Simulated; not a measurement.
A run of the program is set up as follows.

Contents of input.yaml:

```yaml
crystal:
  lattice:
    - [1.58090606, -4.24111568, 0.0]
    - [1.58090606, 4.24111568, 0.0]
    - [0.0, 0.0, 3.0951265]
  atoms:
    - { symbol: W, position: [0.14461477, 0.85538523, 0.25] }
    - { symbol: W, position: [0.85538523, 0.14461477, 0.75] }
    - { symbol: B, position: [0.43897816, 0.56102184, 0.25] }
    - { symbol: B, position: [0.56102184, 0.43897816, 0.75] }
hamiltonian:
  xc: r2scan
  pseudopotentials: { kind: paw_fr }
magnetization:
  noncollinear: true
  spin_orbit: true
kpoints:
  mp_grid: { grid: [9, 9, 9] }
  band_path:
    path:
      - [[0.0, 0.0, 0.0], [0.2847369673, 0.2847369673, 0.0], [0.0, 0.5, 0.0], [0.0, 0.5, 0.5], [0.2847369673, 0.2847369673, 0.5], [0.0, 0.0, 0.5], [0.0, 0.0, 0.0], [-0.5, 0.5, 0.0], [-0.2847369673, 0.7152630327, 0.0], [-0.2847369673, 0.7152630327, 0.5], [-0.5, 0.5, 0.5], [-0.5, 0.5, 0.0]]
      - [[0.0, 0.0, 0.5], [-0.5, 0.5, 0.5]]
    npoints: 14
scf:
  occupations: { method: fermi_dirac, width: 0.05 }
  n_extra_bands: 10
output:
  forces: true
  stress: true
  eigenvalues: true
  fatbands: false
```

Potentials or basis: built-in PAW.

Command:

```sh
$ dft run input.yaml --threads 2 --pin off --max-ram 5632MiB --backend cpu --events-out ev --progress --plain --runs-dir out
```

**Question.** Estimate the pressure.

**Answer.** -1.5 GPa.

**Question.** What does it give for the band gap on the k mesh?

**Answer.** None (metal or under the smearing width).

Stress tensor (GPa, compression positive):
```
-1.22  0.00  0.00
 0.00 -1.52  0.00
 0.00  0.00 -1.67
```

Caveat: the PAW data sets come from PBE, with cores solved anew for the run's functional, which leaves a small shift of forces and pressure.

Run time: a run of the r2SCAN band structure with spin-orbit coupling behind this (4 atoms in its input) took 1.7 min of wall time on 2 threads of Arm Neoverse V1, with a peak memory of 0.83 GiB. The host was shared, and the program was a development build.
